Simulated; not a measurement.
**Ti3Si (Fm-3m), an elastic constant from a strain scan**

All numbers below come from DFT PBE, scalar-relativistic, plane waves, PAW. Cutoff 420 eV, Γ-centred 14×14×14 k-points, Gaussian smearing of 0.15 eV. Collinear spins, started from moments 0.2, 0.2, 0.9, 0.0 μB in atom order; the magnetic state may not be the lowest. Energies are free energies at this smearing, counted from the undisturbed cell; pressure is positive in compression.

The undisturbed cell (relaxed at this level; with this scan's settings it stands at -0.1 GPa; it needn't be the usual structure):

```xyz
4
Lattice="0.0000 3.1450 3.1450 3.1450 0.0000 3.1450 3.1450 3.1450 0.0000" Properties=species:S:1:pos:R:3 pbc="T T T"
Ti    4.7175    4.7175    4.7175
Ti    1.5725    1.5725    1.5725
Ti    0.0000    0.0000    0.0000
Si    3.1450    3.1450    3.1450
```

The cell is strained by ε times the Voigt pattern (0, 0, 1, 0, 0, 0) (xx, yy, zz, yz, xz, xy; engineering shear) with fractional coordinates fixed. The cell holds 4 atoms in V0 = 62.22 Å³. The stress column is τ = (1/V0) dE/dε, got from the stress tensor σ (compression positive) at each point as −det(1 + εP) σ : P(1 + εP)⁻¹, with P the pattern as a tensor.

```csv
ε,ΔE (meV/atom),τ (GPa)
-0.0400,?,?
-0.0200,3.013,-3.246
0.0000,0.000,0.055
0.0100,0.772,1.515
0.0300,6.276,4.076
```

Question: Which combination of elastic constants does this scan measure, and how large is it?

Answer: For small ε, τ = τ0 + Kε with K = pᵀCp, which for this pattern is C11 in the cubic axes. The parabola through τ at ε = -0.0200, 0 and 0.0100 has slope K = 152 GPa at zero. The energies per cell, E = NΔE, of the same two points give K = 2[E(ε₊)/ε₊ − E(ε₋)/ε₋]/[(ε₊ − ε₋)V0] = 156 GPa, in agreement.

Question: Predict the withheld row at ε = -0.0400 from the harmonic law, and compare.

Answer: ΔE = V0(τ0 ε + Kε²/2)/N = 11.620 meV/atom and τ = -6.04 GPa. The calculation gives 12.939 meV/atom and -7.07 GPa: the energy lies 11 % above the harmonic value, as bonds stiffen under compression.

In a metal these slopes depend on the k mesh and the smearing.

Cost: 5 runs of about 4.9 core-minutes in all, on Intel Xeon Platinum 8259CL (Skylake/Cascade Lake) (shared hosts).